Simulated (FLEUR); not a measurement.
A run of FLEUR MaX-R8.1 (later development tree) is set up as follows.

The input inp.xml:

```xml
<?xml version="1.0" encoding="UTF-8" standalone="no"?>
<fleurInput fleurInputVersion="0.39">
   <comment>
      TmSb                                                                                                
   </comment>
   <calculationSetup>
      <cutoffs Kmax="4.1" Gmax="12.7" GmaxXC="12.7" numbands="0"/>
      <scfLoop itmax="60" minDistance="0.00001" maxIterBroyd="15" imix="Anderson" alpha="0.05" precondParam="0.0" spinf="2.0" sdNocoIR="T"/>
      <coreElectrons ctail="T" frcor="F" kcrel="0" coretail_lmax="0"/>
      <xcFunctional name="pbe" relativisticCorrections="F"/>
      <magnetism jspins="2"/>
      <soc l_soc="F" theta="0.0" phi="0.0" spav="F"/>
      <expertModes spex="0" secvar="F"/>
      <geometryOptimization l_f="T" forcealpha="1.0" forcemix="BFGS" epsdisp="0.0005" epsforce="0.0002"/>
      <ldaU l_linMix="F" mixParam="0.05" spinf="1.0"/>
   </calculationSetup>
   <cell>
      <bzIntegration valenceElectrons="44.0" mode="hist" fermiSmearingEnergy="0.00183747">
         <kPointListSelection listName="default-1"/>
         <!-- k-points included here -->
         <xi:include xmlns:xi="http://www.w3.org/2001/XInclude" href="kpts.xml"> </xi:include>
      </bzIntegration>
      <!-- symmetry operations included here -->
      <xi:include xmlns:xi="http://www.w3.org/2001/XInclude" href="sym.xml"> </xi:include>
      <bulkLattice scale="1.0">
         <bravaisMatrix>
            <row-1>    0.0000000000000000     5.7687669405664197     5.7687669405664197</row-1>
            <row-2>    5.7687669405664197     0.0000000000000000     5.7687669405664197</row-2>
            <row-3>    5.7687669405664197     5.7687669405664197     0.0000000000000000</row-3>
         </bravaisMatrix>
      </bulkLattice>
   </cell>
   <atomSpecies>
      <species name="Thulium (T3.501" element="Tm" atomicNumber="69">
         <mtSphere radius="2.66" gridPoints="879" logIncrement="0.015"/>
         <atomicCutoffs lmax="10" lnonsphr="10"/>
         <electronConfig flipSpins="F">
            <coreConfig>(1s1/2) (2s1/2) (2p1/2) (2p3/2) (3s1/2) (3p1/2) (3p3/2) (4s1/2) (3d3/2) (3d5/2) (4p1/2) (4p3/2) (4d3/2) (4d5/2)</coreConfig>
            <valenceConfig>(5s1/2) (5p1/2) (5p3/2) (6s1/2) (4f5/2) (4f7/2)</valenceConfig>
            <stateOccupation state="(4f5/2)" spinUp="3.0" spinDown="2.5714285714286"/>
            <stateOccupation state="(4f7/2)" spinUp="4.0" spinDown="3.4285714285714"/>
         </electronConfig>
         <energyParameters s="6" p="5" d="5" f="4"/>
         <lo type="SCLO" l="0" n="5" eDeriv="0"/>
         <lo type="HELO" l="1" n="6" eDeriv="0"/>
         <lo type="HELO" l="1" n="6" eDeriv="1"/>
         <lo type="SCLO" l="2" n="5" eDeriv="2"/>
         <lo type="SCLO" l="3" n="4" eDeriv="2"/>
      </species>
      <species name="Antimony (Sb)" element="Sb" atomicNumber="51">
         <mtSphere radius="2.45" gridPoints="837" logIncrement="0.015"/>
         <atomicCutoffs lmax="10" lnonsphr="10"/>
         <electronConfig flipSpins="F">
            <coreConfig>(1s1/2) (2s1/2) (2p1/2) (2p3/2) (3s1/2) (3p1/2) (3p3/2) (4s1/2) (3d3/2) (3d5/2)</coreConfig>
            <valenceConfig>(4p1/2) (4p3/2) (5s1/2) (4d3/2) (4d5/2) (5p1/2) (5p3/2)</valenceConfig>
            <stateOccupation state="(5p1/2)" spinUp="0.500000" spinDown="0.500000"/>
            <stateOccupation state="(5p3/2)" spinUp="1.000000" spinDown="1.000000"/>
         </electronConfig>
         <energyParameters s="5" p="5" d="5" f="4"/>
         <lo type="SCLO" l="1" n="4" eDeriv="0"/>
         <lo type="SCLO" l="1" n="4" eDeriv="1"/>
         <lo type="SCLO" l="2" n="4" eDeriv="0"/>
         <lo type="SCLO" l="2" n="4" eDeriv="1"/>
         <lo type="SCLO" l="0" n="5" eDeriv="2"/>
         <lo type="SCLO" l="3" n="4" eDeriv="2"/>
      </species>
   </atomSpecies>
   <atomGroups>
      <atomGroup species="Thulium (T3.501">
         <relPos label="                   1">1.000/2.000 1.000/2.000 1.000/2.000</relPos>
         <force calculate="T" relaxXYZ="TTT"/>
      </atomGroup>
      <atomGroup species="Antimony (Sb)">
         <relPos label="                   2">.0000000000 .0000000000 .0000000000</relPos>
         <force calculate="T" relaxXYZ="TTT"/>
      </atomGroup>
   </atomGroups>
   <output dos="F" band="F" slice="F">
      <checks vchk="F" cdinf="F"/>
      <bandDOS minEnergy="-.5*Htr" maxEnergy="0.5*Htr" sigma="0.015" storeEVData="T"/>
      <vacuumDOS vacdos="F" integ="F" star="F" nstars="0" locx1="0.0" locy1="0.0" locx2="0.0" locy2="0.0" nstm="0" tworkf="0.0"/>
      <unfoldingBand unfoldBand="F" supercellX="1" supercellY="1" supercellZ="1"/>
      <plotting iplot="0" polar="F">
         <plot TwoD="T" vec1="  1.0  0.0  0.0" vec2="  0.0  1.0  0.0" vec3="  0.0  0.0  1.0" zero="  0.0  0.0  0.0" file="plot"/>
      </plotting>
      <chargeDensitySlicing numkpt="0" minEigenval="0.0" maxEigenval="0.0" nnne="0" pallst="F"/>
      <specialOutput eonly="F"/>
      <moessbauerParams electricFieldGradient="T" isomerShift="T" coreHyperfine="T" valenceHyperfine="T"/>
      <magneticCircularDichroism mcd="F" energyLo="-10.0" energyUp="0.0"/>
   </output>
  <!-- We include the file relax.xml here to enable relaxations (see documentation) -->
  <xi:include xmlns:xi="http://www.w3.org/2001/XInclude" href="relax.xml"> <xi:fallback/> </xi:include>
</fleurInput>
```

File crystal.txt:

```
TmSb
&input cartesian=F /
0.0000000000  3.0527000000  3.0527000000
3.0527000000  0.0000000000  3.0527000000
3.0527000000  3.0527000000  0.0000000000
1.8897261246
1.0 1.0 1.0

2
69 0.5000000000  0.5000000000  0.5000000000 : 3.501
51 0.0000000000  0.0000000000  0.0000000000

&kpt div1=8 div2=8 div3=8 gamma=T /
```

Potentials or basis: all-electron, FLAPW.

Run with:

```console
$ inpgen -f crystal.txt -profile fastHighL
$ # inp.xml edited to the form shown
$ fleur_MPI
```

Predict the site moments.

Tm +1.43; Sb +0.02 μB.

What does it give for the band gap on the k mesh?

None (metal or under the smearing width).

Predict the net moment.

1.49 μB per cell.

Core levels (eV from the Fermi level):
```
atom                                                                                                                                                                                                        levels
1 Tm  1s1/2 -59217.5, 2s1/2 -9983.3, 2p1/2 -9514.6, 2p3/2 -8534.3, 3s1/2 -2242.8, 3p1/2 -2036.7, 3p3/2 -1829.8, 4s1/2 -440.9, 3d3/2 -1478.6, 3d5/2 -1433.4, 4p1/2 -358.1, 4p3/2 -311.3, 4d3/2 -175.1, 4d5/2 -166.5
2 Sb                                                               1s1/2 -30279.8, 2s1/2 -4601.5, 2p1/2 -4304.4, 2p3/2 -4052.5, 3s1/2 -897.5, 3p1/2 -776.1, 3p3/2 -729.6, 4s1/2 -142.9, 3d3/2 -515.3, 3d5/2 -505.7
```

Caveat: the magnetic or orbital state may not be the lowest; spin-orbit coupling is left out, which moves the levels of the heavy elements; without U or exact exchange the f levels are misplaced, which can close gaps and shift moments and volumes. The state reached can hang on the start; a lower one may exist.

The PBE single point behind this (2 atoms in its input) took 5.2 min (wall time) on one thread of Arm Neoverse V2. Launch command: `inpgen -f crystal.txt -profile fastHighL; fleur_MPI`. The host was shared with other jobs, which can slow a run.
